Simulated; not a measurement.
A relaxation computed with an electronic-structure code, from input to last step.

```yaml
crystal:
  lattice:
    - [0.0, -8.871071045, 0.0]
    - [8.871071045, 0.0, 0.0]
    - [-4.4355355225, 4.4355355225, 6.7077189198]
  atoms:
    - { symbol: B, position: [0.625, 0.375, 0.25] }
    - { symbol: B, position: [0.625, 0.875, 0.25] }
    - { symbol: B, position: [0.625, 0.375, 0.75] }
    - { symbol: B, position: [0.125, 0.375, 0.25] }
    - { symbol: B, position: [0.625, 0.875, 0.75] }
    - { symbol: B, position: [0.125, 0.875, 0.25] }
    - { symbol: B, position: [0.125, 0.375, 0.75] }
    - { symbol: B, position: [0.125, 0.875, 0.75] }
    - { symbol: P, position: [0.5, 0.5, 0.5] }
    - { symbol: P, position: [0.5, 0.0, 0.5] }
    - { symbol: P, position: [0.5, 0.5, 0.0] }
    - { symbol: P, position: [0.0, 0.5, 0.5] }
    - { symbol: P, position: [0.5, 0.0, 0.0] }
    - { symbol: P, position: [0.0, 0.0, 0.5] }
    - { symbol: P, position: [0.0, 0.5, 0.0] }
    - { symbol: P, position: [0.0, 0.0, 0.0] }
    - { symbol: O, position: [0.4971805541, 0.1929022469, 0.1269480416] }
    - { symbol: O, position: [0.4971805541, 0.6929022469, 0.1269480416] }
    - { symbol: O, position: [0.4971805541, 0.1929022469, 0.6269480416] }
    - { symbol: O, position: [0.9971805541, 0.1929022469, 0.1269480416], spin: 0.2 }
    - { symbol: O, position: [0.4971805541, 0.6929022469, 0.6269480416] }
    - { symbol: O, position: [0.9971805541, 0.6929022469, 0.1269480416] }
    - { symbol: O, position: [0.9971805541, 0.1929022469, 0.6269480416] }
    - { symbol: O, position: [0.9971805541, 0.6929022469, 0.6269480416] }
    - { symbol: O, position: [0.0659542053, 0.0028194459, 0.8730519584] }
    - { symbol: O, position: [0.0659542053, 0.5028194459, 0.8730519584] }
    - { symbol: O, position: [0.0659542053, 0.0028194459, 0.3730519584], spin: 0.2 }
    - { symbol: O, position: [0.5659542053, 0.0028194459, 0.8730519584] }
    - { symbol: O, position: [0.0659542053, 0.5028194459, 0.3730519584] }
    - { symbol: O, position: [0.5659542053, 0.5028194459, 0.8730519584] }
    - { symbol: O, position: [0.5659542053, 0.0028194459, 0.3730519584] }
    - { symbol: O, position: [0.5659542053, 0.5028194459, 0.3730519584] }
    - { symbol: O, position: [0.6297674875, 0.4340457947, 0.6269480416] }
    - { symbol: O, position: [0.6297674875, 0.9340457947, 0.6269480416] }
    - { symbol: O, position: [0.6297674875, 0.4340457947, 0.1269480416] }
    - { symbol: O, position: [0.1297674875, 0.4340457947, 0.6269480416] }
    - { symbol: O, position: [0.6297674875, 0.9340457947, 0.1269480416], spin: 0.2 }
    - { symbol: O, position: [0.1297674875, 0.9340457947, 0.6269480416] }
    - { symbol: O, position: [0.1297674875, 0.4340457947, 0.1269480416] }
    - { symbol: O, position: [0.1297674875, 0.9340457947, 0.1269480416] }
    - { symbol: O, position: [0.8070977531, 0.3702325125, 0.3730519584], spin: 0.2 }
    - { symbol: O, position: [0.8070977531, 0.8702325125, 0.3730519584] }
    - { symbol: O, position: [0.8070977531, 0.3702325125, 0.8730519584] }
    - { symbol: O, position: [0.3070977531, 0.3702325125, 0.3730519584] }
    - { symbol: O, position: [0.8070977531, 0.8702325125, 0.8730519584] }
    - { symbol: O, position: [0.3070977531, 0.8702325125, 0.3730519584] }
    - { symbol: O, position: [0.3070977531, 0.3702325125, 0.8730519584] }
    - { symbol: O, position: [0.3070977531, 0.8702325125, 0.8730519584] }
    - { symbol: H, position: [0.875, 0.125, 0.25], spin: 0.2 }
  host:
    lattice:
      - [-2.2177677612, 2.2177677612, 3.3538594599]
      - [2.2177677612, -2.2177677612, 3.3538594599]
      - [2.2177677612, 2.2177677612, -3.3538594599]
    atoms:
      - { symbol: B, position: [0.25, 0.75, 0.5] }
      - { symbol: P, position: [0.0, 0.0, 0.0] }
      - { symbol: O, position: [0.2595349749, 0.3858044938, 0.3914433855] }
      - { symbol: O, position: [0.6141955062, 0.0056388917, 0.8737304811] }
      - { symbol: O, position: [0.9943611083, 0.8680915894, 0.6085566145] }
      - { symbol: O, position: [0.1319084106, 0.7404650251, 0.1262695189] }
basis:
  ecutwfc: 420
  xc_grid: 2
kpoints:
  mp_grid: { grid: [2, 2, 2], shift: [0.0, 0.0, 0.0] }
hamiltonian:
  xc: pbe
scf:
  occupations: { method: gaussian, width: 0.01 }
output:
  forces: true
  stress: false
  eigenvalues: true
  populations: true
  charged_corrections:
    defect_position: [0.875, 0.125, 0.25]
    epsilon: [[4.8402, 0.0, 0.0], [0.0, 4.8402, 0.0], [0.0, 0.0, 5.291]]
  write_density: true
  write_potential: true
  elf: true
  volumetric_format: npy
magnetization:
  spin_polarized: true
relax:
  adjacent_minimum: "off"
  f_tol: 0.025
  max_steps: 45
```

```bash
dft run input.yaml --threads 4 --pin off --max-ram 6144MiB --backend cpu --events-out ev --progress --plain --runs-dir out
```

Computed with DFT PBE, scalar-relativistic, plane waves, PAW.

The cell holds a point defect: H interstitial, neutral.

Of 5 frames 4 are shown, positions in Å and forces in eV/Å; the SCF threshold varies from step to step.

```xyz
49
Lattice="0.0000 -8.8711 0.0000 8.8711 0.0000 0.0000 -4.4355 4.4355 6.7077" Properties=species:S:1:pos:R:3:forces:R:3 pbc="T T T" step=1 free_energy_over_end_meV_per_atom=1.52
B     2.2178   -4.4355    1.6769    0.0209    0.0114   -0.0005
B     6.6533   -4.4355    1.6769   -0.0114    0.0209    0.0005
B     0.0000   -2.2178    5.0308    0.0000    0.0000    0.0000
B     2.2178    0.0000    1.6769    0.0114   -0.0209    0.0005
B     4.4355   -2.2178    5.0308    0.0000    0.0000    0.0099
B     6.6533    0.0000    1.6769   -0.0209   -0.0114   -0.0005
B     0.0000    2.2178    5.0308    0.0000    0.0000   -0.0099
B     4.4355    2.2178    5.0308    0.0000    0.0000    0.0000
P     2.2178   -2.2178    3.3539    0.0030    0.0017    0.0034
P    -2.2178   -2.2178    3.3539   -0.0030   -0.0017    0.0034
P     4.4355   -4.4355    0.0000   -0.0017    0.0030   -0.0034
P     2.2178    2.2178    3.3539   -0.0019   -0.0444    0.0346
P     0.0000   -4.4355    0.0000    0.0444   -0.0019   -0.0346
P    -2.2178    2.2178    3.3539    0.0019    0.0444    0.0346
P     4.4355    0.0000    0.0000    0.0017   -0.0030   -0.0034
P     0.0000    0.0000    0.0000   -0.0444    0.0019   -0.0346
O     1.1482   -3.8474    0.8515   -0.0046   -0.0023    0.0011
O     5.5837   -3.8474    0.8515   -0.0043   -0.0018    0.0018
O    -1.0696   -1.6297    4.2054    0.0007   -0.0001   -0.0008
O     1.1482   -8.2830    0.8515    0.2859   -0.3454   -0.1606
O     3.3659   -1.6297    4.2054   -0.0016   -0.0003   -0.0005
O     5.5837   -8.2830    0.8515    0.0043    0.0012    0.0008
O    -1.0696   -6.0652    4.2054   -0.0275   -0.0012    0.0447
O     3.3659   -6.0652    4.2054    0.0002   -0.0013   -0.0030
O    -3.8474    3.2874    5.8562   -0.0013   -0.0002    0.0030
O     0.5881    3.2874    5.8562   -0.0003    0.0016    0.0005
O    -1.6297    1.0696    2.5023   -0.3454   -0.2859    0.1606
O    -3.8474   -1.1482    5.8562   -0.0012    0.0275   -0.0447
O     2.8059    1.0696    2.5023   -0.0023    0.0046   -0.0011
O     0.5881   -1.1482    5.8562   -0.0001   -0.0007    0.0008
O    -1.6297   -3.3659    2.5023    0.0012   -0.0043   -0.0008
O     2.8059   -3.3659    2.5023   -0.0018    0.0043   -0.0018
O     1.0696   -2.8059    4.2054   -0.0007    0.0001   -0.0008
O     5.5051   -2.8059    4.2054    0.0016    0.0003   -0.0005
O     3.2874   -5.0236    0.8515   -0.0043   -0.0012    0.0008
O     1.0696    1.6297    4.2054    0.0275    0.0012    0.0447
O     7.7229   -5.0236    0.8515   -0.2859    0.3454   -0.1606
O     5.5051    1.6297    4.2054   -0.0002    0.0013   -0.0030
O     3.2874   -0.5881    0.8515    0.0043    0.0018    0.0018
O     7.7229   -0.5881    0.8515    0.0046    0.0023    0.0011
O     1.6297   -5.5051    2.5023    0.3454    0.2859    0.1606
O     6.0652   -5.5051    2.5023    0.0023   -0.0046   -0.0011
O    -0.5881   -3.2874    5.8562    0.0001    0.0007    0.0008
O     1.6297   -1.0696    2.5023   -0.0012    0.0043   -0.0008
O     3.8474   -3.2874    5.8562    0.0012   -0.0275   -0.0447
O     6.0652   -1.0696    2.5023    0.0018   -0.0043   -0.0018
O    -0.5881    1.1482    5.8562    0.0003   -0.0016    0.0005
O     3.8474    1.1482    5.8562    0.0013    0.0002    0.0030
H     0.0000   -6.6533    1.6769    0.0000    0.0000    0.0000
49
Lattice="0.0000 -8.8711 0.0000 8.8711 0.0000 0.0000 -4.4355 4.4355 6.7077" Properties=species:S:1:pos:R:3:forces:R:3 pbc="T T T" step=2 free_energy_over_end_meV_per_atom=0.88
B     2.2187   -4.4256    1.6764    0.0033   -0.0288    0.0092
B     6.6433   -4.4346    1.6775    0.0288    0.0033   -0.0092
B     0.0000   -2.2178    5.0308    0.0000    0.0000    0.0000
B     2.2277   -0.0010    1.6775   -0.0288   -0.0033   -0.0092
B     4.4355   -2.2178    5.0347    0.0000    0.0000    0.0168
B     6.6523   -0.0100    1.6764   -0.0033    0.0288    0.0092
B     0.0000    2.2178    5.0269    0.0000    0.0000   -0.0168
B     4.4355    2.2178    5.0308    0.0000    0.0000    0.0000
P     2.2200   -2.2141    3.3561   -0.0060   -0.0045    0.0099
P    -2.2200   -2.2215    3.3561    0.0060    0.0045    0.0099
P     4.4318   -4.4333   -0.0023    0.0045   -0.0060   -0.0099
P     2.2239    2.2239    3.3550   -0.0508   -0.0566   -0.0311
P    -0.0061   -4.4294   -0.0011    0.0566   -0.0508    0.0311
P    -2.2239    2.2116    3.3550    0.0508    0.0566   -0.0311
P     4.4393   -0.0023   -0.0023   -0.0045    0.0060   -0.0099
P     0.0061   -0.0061   -0.0011   -0.0566    0.0508    0.0311
O     1.1419   -3.8423    0.8535   -0.0061   -0.0194    0.0129
O     5.5767   -3.8441    0.8519   -0.0253    0.0072    0.0405
O    -1.0708   -1.6317    4.2052   -0.0008   -0.0066   -0.0034
O     1.1629   -8.2947    0.8425    0.1601   -0.2292   -0.1540
O     3.3671   -1.6280    4.2097   -0.0145   -0.0126    0.0035
O     5.5879   -8.2877    0.8492    0.0137   -0.0074   -0.0198
O    -1.0742   -6.0696    4.2040   -0.0092    0.0102    0.0151
O     3.3708   -6.0617    4.2075   -0.0219    0.0307   -0.0203
O    -3.8440    3.2825    5.8541    0.0307    0.0219    0.0203
O     0.5897    3.2862    5.8518   -0.0126    0.0145   -0.0035
O    -1.6414    1.0548    2.5114   -0.2292   -0.1601    0.1540
O    -3.8518   -1.1436    5.8576    0.0102    0.0092   -0.0151
O     2.8110    1.0759    2.5004   -0.0194    0.0061   -0.0129
O     0.5861   -1.1470    5.8564   -0.0066    0.0008    0.0034
O    -1.6344   -3.3702    2.5046   -0.0074   -0.0137    0.0198
O     2.8092   -3.3590    2.5019    0.0072    0.0253   -0.0405
O     1.0708   -2.8038    4.2052    0.0008    0.0066   -0.0034
O     5.5040   -2.8075    4.2097    0.0145    0.0126    0.0035
O     3.2831   -5.0189    0.8492   -0.0137    0.0074   -0.0198
O     1.0742    1.6341    4.2040    0.0092   -0.0102    0.0151
O     7.7081   -5.0119    0.8425   -0.1601    0.2292   -0.1540
O     5.5003    1.6262    4.2075    0.0219   -0.0307   -0.0203
O     3.2943   -0.5915    0.8519    0.0253   -0.0072    0.0405
O     7.7292   -0.5933    0.8535    0.0061    0.0194    0.0129
O     1.6414   -5.4904    2.5114    0.2292    0.1601    0.1540
O     6.0600   -5.5115    2.5004    0.0194   -0.0061   -0.0129
O    -0.5861   -3.2885    5.8564    0.0066   -0.0008    0.0034
O     1.6344   -1.0654    2.5046    0.0074    0.0137    0.0198
O     3.8518   -3.2919    5.8576   -0.0102   -0.0092   -0.0151
O     6.0618   -1.0766    2.5019   -0.0072   -0.0253   -0.0405
O    -0.5897    1.1493    5.8518    0.0126   -0.0145   -0.0035
O     3.8440    1.1530    5.8541   -0.0307   -0.0219    0.0203
H     0.0000   -6.6533    1.6769    0.0000    0.0000    0.0000
49
Lattice="0.0000 -8.8711 0.0000 8.8711 0.0000 0.0000 -4.4355 4.4355 6.7077" Properties=species:S:1:pos:R:3:forces:R:3 pbc="T T T" step=4 free_energy_over_end_meV_per_atom=0.03
B     2.1940   -4.3945    1.6796   -0.0215   -0.0437    0.0242
B     6.6123   -4.4593    1.6743    0.0437   -0.0215   -0.0242
B     0.0000   -2.2178    5.0308    0.0000    0.0000    0.0000
B     2.2588    0.0238    1.6743   -0.0437    0.0215   -0.0242
B     4.4355   -2.2178    5.0456    0.0000    0.0000   -0.0377
B     6.6771   -0.0410    1.6796    0.0215    0.0437    0.0242
B     0.0000    2.2178    5.0160    0.0000    0.0000    0.0377
B     4.4355    2.2178    5.0308    0.0000    0.0000    0.0000
P     2.2229   -2.1813    3.3514   -0.0128   -0.0337    0.0352
P    -2.2229   -2.2543    3.3514    0.0128    0.0337    0.0352
P     4.3990   -4.4304    0.0024    0.0337   -0.0128   -0.0352
P     2.2264    2.2530    3.3603   -0.0201   -0.0405   -0.0208
P    -0.0352   -4.4269   -0.0065    0.0405   -0.0201    0.0208
P    -2.2264    2.1825    3.3603    0.0201    0.0405   -0.0208
P     4.4720   -0.0052    0.0024   -0.0337    0.0128   -0.0352
P     0.0352   -0.0087   -0.0065   -0.0405    0.0201    0.0208
O     1.0852   -3.8400    0.8809    0.0089    0.0378   -0.0063
O     5.5217   -3.8521    0.8936   -0.0146    0.0143    0.0141
O    -1.0785   -1.6552    4.1992    0.0046    0.0096   -0.0194
O     1.2266   -8.3017    0.7848    0.0157   -0.0149   -0.0039
O     3.3715   -1.6235    4.2196    0.0057    0.0129   -0.0124
O     5.6439   -8.2985    0.8281    0.0000   -0.0347    0.0080
O    -1.0783   -6.0727    4.1947   -0.0042   -0.0143    0.0156
O     3.3787   -6.0449    4.2132   -0.0042    0.0015    0.0235
O    -3.8271    3.2746    5.8484    0.0015    0.0042   -0.0235
O     0.5943    3.2818    5.8420    0.0129   -0.0057    0.0124
O    -1.6484    0.9911    2.5690   -0.0149   -0.0157    0.0039
O    -3.8549   -1.1395    5.8669   -0.0143    0.0042   -0.0156
O     2.8133    1.1325    2.4729    0.0378   -0.0089    0.0063
O     0.5625   -1.1393    5.8623    0.0096   -0.0046    0.0194
O    -1.6452   -3.4261    2.5257   -0.0347    0.0000   -0.0080
O     2.8012   -3.3039    2.4602    0.0143    0.0146   -0.0141
O     1.0785   -2.7803    4.1992   -0.0046   -0.0096   -0.0194
O     5.4996   -2.8120    4.2196   -0.0057   -0.0129   -0.0124
O     3.2272   -5.0081    0.8281    0.0000    0.0347    0.0080
O     1.0783    1.6371    4.1947    0.0042    0.0143    0.0156
O     7.6444   -5.0049    0.7848   -0.0157    0.0149   -0.0039
O     5.4924    1.6093    4.2132    0.0042   -0.0015    0.0235
O     3.3494   -0.5834    0.8936    0.0146   -0.0143    0.0141
O     7.7858   -0.5955    0.8809   -0.0089   -0.0378   -0.0063
O     1.6484   -5.4267    2.5690    0.0149    0.0157    0.0039
O     6.0578   -5.5681    2.4729   -0.0378    0.0089    0.0063
O    -0.5625   -3.2963    5.8623   -0.0096    0.0046    0.0194
O     1.6452   -1.0094    2.5257    0.0347    0.0000   -0.0080
O     3.8549   -3.2960    5.8669    0.0143   -0.0042   -0.0156
O     6.0699   -1.1316    2.4602   -0.0143   -0.0146   -0.0141
O    -0.5943    1.1537    5.8420   -0.0129    0.0057    0.0124
O     3.8271    1.1609    5.8484   -0.0015   -0.0042   -0.0235
H     0.0000   -6.6533    1.6769    0.0000    0.0000    0.0000
49
Lattice="0.0000 -8.8711 0.0000 8.8711 0.0000 0.0000 -4.4355 4.4355 6.7077" Properties=species:S:1:pos:R:3:forces:R:3 pbc="T T T" step=5 free_energy_over_end_meV_per_atom=0.00
B     2.1982   -4.3991    1.6809    0.0008   -0.0064    0.0043
B     6.6168   -4.4551    1.6729    0.0064    0.0008   -0.0043
B     0.0000   -2.2178    5.0308    0.0000    0.0000    0.0000
B     2.2542    0.0195    1.6729   -0.0064   -0.0008   -0.0043
B     4.4355   -2.2178    5.0418    0.0000    0.0000   -0.0124
B     6.6728   -0.0365    1.6809   -0.0008    0.0064    0.0043
B     0.0000    2.2178    5.0198    0.0000    0.0000    0.0124
B     4.4355    2.2178    5.0308    0.0000    0.0000    0.0000
P     2.2221   -2.1862    3.3522    0.0176    0.0006   -0.0125
P    -2.2221   -2.2493    3.3522   -0.0176   -0.0006   -0.0125
P     4.4040   -4.4312    0.0016   -0.0006    0.0176    0.0125
P     2.2254    2.2469    3.3603    0.0204   -0.0015    0.0072
P    -0.0291   -4.4279   -0.0064    0.0015    0.0204   -0.0072
P    -2.2254    2.1887    3.3603   -0.0204    0.0015    0.0072
P     4.4671   -0.0043    0.0016    0.0006   -0.0176    0.0125
P     0.0291   -0.0076   -0.0064   -0.0015   -0.0204   -0.0072
O     1.0928   -3.8397    0.8784   -0.0004   -0.0032    0.0017
O     5.5260   -3.8490    0.8910   -0.0020   -0.0042   -0.0053
O    -1.0761   -1.6506    4.1982    0.0036    0.0005    0.0043
O     1.2215   -8.3043    0.7868    0.0077    0.0042    0.0063
O     3.3709   -1.6234    4.2173   -0.0012   -0.0003    0.0020
O     5.6370   -8.2983    0.8306   -0.0030    0.0020   -0.0030
O    -1.0773   -6.0715    4.1977    0.0015    0.0003   -0.0023
O     3.3758   -6.0491    4.2148   -0.0067   -0.0006   -0.0050
O    -3.8313    3.2775    5.8468   -0.0006    0.0067    0.0050
O     0.5944    3.2824    5.8443   -0.0003    0.0012   -0.0020
O    -1.6510    0.9963    2.5671    0.0042   -0.0077   -0.0063
O    -3.8537   -1.1405    5.8639    0.0003   -0.0015    0.0023
O     2.8136    1.1249    2.4754   -0.0032    0.0004   -0.0017
O     0.5672   -1.1417    5.8634    0.0005   -0.0036   -0.0043
O    -1.6450   -3.4192    2.5232    0.0020    0.0030    0.0030
O     2.8043   -3.3083    2.4629   -0.0042    0.0020    0.0053
O     1.0761   -2.7850    4.1982   -0.0036   -0.0005    0.0043
O     5.5002   -2.8122    4.2173    0.0012    0.0003    0.0020
O     3.2341   -5.0083    0.8306    0.0030   -0.0020   -0.0030
O     1.0773    1.6360    4.1977   -0.0015   -0.0003   -0.0023
O     7.6496   -5.0023    0.7868   -0.0077   -0.0042    0.0063
O     5.4952    1.6135    4.2148    0.0067    0.0006   -0.0050
O     3.3450   -0.5865    0.8910    0.0020    0.0042   -0.0053
O     7.7782   -0.5958    0.8784    0.0004    0.0032    0.0017
O     1.6510   -5.4318    2.5671   -0.0042    0.0077   -0.0063
O     6.0575   -5.5605    2.4754    0.0032   -0.0004   -0.0017
O    -0.5672   -3.2939    5.8634   -0.0005    0.0036   -0.0043
O     1.6450   -1.0163    2.5232   -0.0020   -0.0030    0.0030
O     3.8537   -3.2951    5.8639   -0.0003    0.0015    0.0023
O     6.0668   -1.1273    2.4629    0.0042   -0.0020    0.0053
O    -0.5944    1.1531    5.8443    0.0003   -0.0012   -0.0020
O     3.8313    1.1581    5.8468    0.0006   -0.0067    0.0050
H     0.0000   -6.6533    1.6769    0.0000    0.0000    0.0000
```

It took 2.1 min on 4 threads of Arm Neoverse V1, with other jobs on the host, peak memory 2.1 GiB.